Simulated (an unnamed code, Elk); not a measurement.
# unnamed-code LAPW against Elk on YTe

```xyz
2
Lattice="0.0000 3.0803 3.0803 3.0803 0.0000 3.0803 3.0803 3.0803 0.0000" Properties=species:S:1:pos:R:3 pbc="T T T"
Y     0.0000    0.0000    0.0000
Te    3.0803    3.0803    3.0803
```

Atoms are numbered in the order listed.

Structure from Materials Project entry mp-1708 (possibly hypothetical), not relaxed further.

Spin polarisation is left out, and whether a magnetic state lies lower isn't shown here.

No spin–orbit coupling, which matters for the heavy atoms here.

All numbers are computed: DFT, PBE, all-electron LAPW, scalar-relativistic (unnamed code); DFT, PBE, all-electron APW+lo, Dirac cores, scalar-relativistic bands (Elk 11.2.3 with local patches).

For LAPW: a Γ-centred 9×9×9 k mesh, Fermi–Dirac smearing of 0.08 eV, basis error target 1 meV/atom, no spin polarisation. Elk uses a Γ-centred 8×8×8 k mesh, Fermi–Dirac smearing of 0.0544 eV, R·Kmax = 8 on the mean sphere radius, lmax = 10.

Levels are in eV from the Fermi level of each run, named by the unnamed code's filling and matched by band index.

```
                                         quantity  unnamed    Elk  difference
third level below zero at X (0.500, 0.000, 0.500)  -3.370  -3.362      +0.008
  highest filled level at X (0.500, 0.000, 0.500)  -1.844  -1.840      +0.004
    lowest empty level at X (0.500, 0.000, 0.500)   1.194   1.208      +0.014
     third empty level at X (0.500, 0.000, 0.500)   2.441   2.448      +0.007
third level below zero at Γ (0.000, 0.000, 0.000)  -0.251  -0.249      +0.002
    lowest empty level at Γ (0.000, 0.000, 0.000)   0.315   0.328      +0.013
third level below zero at K (0.375, 0.375, 0.750)  -4.858  -4.852      +0.006
  highest filled level at K (0.375, 0.375, 0.750)  -0.479  -0.475      +0.004
    lowest empty level at K (0.375, 0.375, 0.750)   1.973   1.982      +0.009
     third empty level at K (0.375, 0.375, 0.750)   2.229   2.237      +0.008
```

How closely do the listed levels (all under 8 eV) agree, and where least?

On average within 7 meV; the largest difference is 14 meV, for the lowest empty level at X (0.500, 0.000, 0.500). Mesh, smearing or basis can differ between the runs, so the differences give a measure of numerical error and don't rank the programs.

Wall time of the runs with 2 atoms in the input: unnamed code, 7.4 s on one thread (processor not recorded). Some hosts were shared with other jobs. The unnamed code was a development build.
